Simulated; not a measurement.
input.yaml

```yaml
crystal:
  lattice:
    - [0.0, 2.74365, 2.74365]
    - [2.74365, 0.0, 2.74365]
    - [2.74365, 2.74365, 0.0]
  atoms:
    - { symbol: "Y", position: [0.5406228929, 0.5003116287, 0.4637071055] }
    - { symbol: S, position: [0.0, 0.0, 0.0] }
basis:
  ecutwfc: 420
kpoints:
  mp_grid: { grid: [12, 12, 12] }
hamiltonian:
  xc: pbesol
scf:
  occupations: { method: gaussian, width: 0.1 }
output:
  forces: true
  stress: true
  eigenvalues: true
  write_density: true
  write_potential: true
  elf: true
  volumetric_format: npy
```

Run as
```bash
dft run input.yaml --threads 1 --pin off --max-ram 1331MiB --backend cpu --events-out ev --progress --plain --runs-dir out
```

Method: DFT PBEsol, scalar-relativistic, plane waves, PAW.

Part of what the program printed, abridged (final results; tables in files aren't shown):

```
SCF 1 converged in 6 iterations: F = -4684.180241 eV  dr2 = 8.81e-8
SCF converged after 6 iterations
Free energy (F): -4684.180241 eV
Harris-Foulkes:  -4684.180241 eV  (|F-HF|=5.18e-8)
Internal energy: -4684.176857 eV  (E = F + TS)
E sigma→0 (E₀):  -4684.178549 eV
Entropy (-TS):   -0.003384 eV (-1.692 meV/atom)
Fermi energy:    12.310044 eV
--- Per-component energies (eV) ---
  E_band       = -77.537323
  E_kinetic    = 416.795799
  E_local      = -615.567164  (includes V_loc(G=0)·N_el)
  E_nonlocal   = 79.638049
  E_hartree    = 195.373349
  E_xc         = -270.765927
  E_vxc        = -289.501052  (∫ρ·V_xc dr)
  E_paw        = -3357.734497  (= ΣΔE_a)
  E_vpaw       = -59.651401  (= ΣTr[D̂ρ^β])
  E_aug_tail   = 0.000004  (compensation charges beyond the density's cutoff)
  E_ewald      = -1132.127192
  E_core_change = 0.210722  (= ΣΔE_core)
  E_smearing   = -0.003384  (= −TS)
--- Forces (eV/Å), atoms counted from 1 ---
  atom   1  Y      0.72377361    -0.08443196    -0.83070652
  atom   2  S     -0.72376930     0.08443135     0.83070118
--- Stress (GPa, compression-positive) ---
       -0.203899       0.039421       0.379789
        0.039421      -1.699265      -0.044697
        0.379789      -0.044697       0.239491
  P = ⅓ Tr σ = -0.5546 GPa (-5.546 kbar)
--- Band table (eV; the first three rows and the last of 868) ---
  k-point 0: bands = ["-30.8949", "-10.8749", "-10.8694", "-10.8602", "-2.7607", "8.8196", "8.8291", "8.8346", "12.1143", "12.2336", "12.2798", "13.0355", "13.1229"]
  k-point 1: bands = ["-30.8929", "-10.9038", "-10.8722", "-10.8657", "-2.6809", "8.3979", "8.6365", "8.6927", "12.2444", "12.2619", "12.3701", "13.4019", "13.4460"]
  k-point 2: bands = ["-30.8874", "-10.9900", "-10.8785", "-10.8726", "-2.4593", "7.5765", "8.2052", "8.2568", "12.3694", "12.6176", "12.6799", "14.2660", "14.2824"]
  k-point 867: bands = ["-30.8645", "-11.3239", "-10.9062", "-10.8978", "-1.4470", "5.1988", "7.0826", "7.1211", "14.1446", "14.9218", "15.1153", "15.1505", "17.8294"]
```

Self-consistency was reached.

Spin polarisation was left out, and a magnetic state may lie lower.

The PBEsol single point behind this (2 atoms in its input) took 93 s (wall time) on one thread (processor not recorded). The program was a development build.
